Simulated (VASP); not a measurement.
# LiH: X-ray absorption by the Bethe-Salpeter equation

LiH, Fm-3m (no. 225), 2 atoms in the cell. PBE, G0W0 and BSE for core excitations; PAW potentials Li_GW, H_GW (PBE set).

GW step before the BSE: G0W0; Absorption edge: Li K.

## Input

INCAR.step1:
```
  EDIFF = 1E-8
  ENCUT = 300
  ISMEAR = 0
  KPAR = 4
  LASPH = True
  LCHARG = False
  LWAVE = True
  PREC = Accurate
  SIGMA = 0.02
```

INCAR.step2, as INCAR.step1 but for:
```
- EDIFF = 1E-8
+ ALGO = Exact
+ EDIFF = 1E-7
+ ISTART = 1
+ LOPTICS = True
+ NBANDS = 61
+ NEDOS = 2000
+ NELM = 1
```

INCAR.step3:
```
  ALGO = EVGW0
  ENCUT = 300
  ENCUTGW = 120
  ISMEAR = 0
  ISTART = 1
  KPAR = 4
  LASPH = True
  LCHARG = False
  LWAVE = True
  NBANDS = 61
  NBANDSGW = 33
  NELMGW = 1
  NOMEGA = 96
  OMEGAMAX = 20
  PREC = Accurate
  PRECFOCK = Fast
  SIGMA = 0.02
```

INCAR.step4:
```
  ALGO = BSE
  ANTIRES = 0
  BSEPREC = High
  CH_AMPLIFICATION = 1000
  CLL = 0
  CLN = 1
  CLNT = 1
  CSHIFT = 0.4
  ENCUT = 300
  ENCUTGW = 120
  IBSE = 3
  ICORELEVEL = 2
  ISMEAR = 0
  ISTART = 1
  KPAR = 4
  LASPH = True
  LCHARG = False
  LWAVE = False
  NBANDS = 61
  NBANDSO = 0
  NBANDSV = 24
  NOMEGA = 12000
  PREC = Accurate
  PRECFOCK = Fast
  SIGMA = 0.02
```

KPOINTS:
```
k-points
0
Gamma
  6 6 6
```

POSCAR:
```
LiH
1.0
    0.0000000000      2.0367500000      2.0367500000
    2.0367500000      0.0000000000      2.0367500000
    2.0367500000      2.0367500000      0.0000000000
Li H
1 1
Direct
    0.0000000000      0.0000000000      0.0000000000
    0.5000000000      0.5000000000      0.5000000000
```

Commands (each step's output is kept before the next begins):
```
cat potpaw_PBE.64/Li_GW/POTCAR potpaw_PBE.64/H_GW/POTCAR > POTCAR
cp INCAR.step1 INCAR
mpirun -np 4 vasp_std > vasp.out
cp INCAR.step2 INCAR
mpirun -np 4 vasp_std > vasp.out
cp INCAR.step3 INCAR
mpirun -np 4 vasp_std > vasp.out
cp INCAR.step4 INCAR
mpirun -np 4 vasp_std > vasp.out
```

## Result

- Half height of the rise, from the highest peak (eV): -0.9

Absorption at the Li K edge:

| Energy from the highest peak (eV) | Share of the highest value |
|---|---|
| -5 | 0.02 |
| -4 | 0.02 |
| -3 | 0.04 |
| -2 | 0.09 |
| -1 | 0.46 |
| 0 | 0.99 |
| 1 | 0.48 |
| 2 | 0.28 |
| 3 | 0.67 |
| 4 | 0.38 |
| 5 | 0.42 |
| 6 | 0.66 |
| 7 | 0.71 |
| 8 | 0.45 |
| 9 | 0.44 |
| 10 | 0.34 |
| 11 | 0.55 |
| 12 | 0.22 |
| 13 | 0.19 |
| 14 | 0.10 |
| 15 | 0.07 |
| 16 | 0.11 |

Limits: Core levels come from the potentials, so the edge's absolute position isn't predicted. The mesh is small, so the fine structure isn't converged.

VASP 6.6.1 took 86 s on 4 cores (Intel Xeon 6975P-C (Granite Rapids)), a shared host.
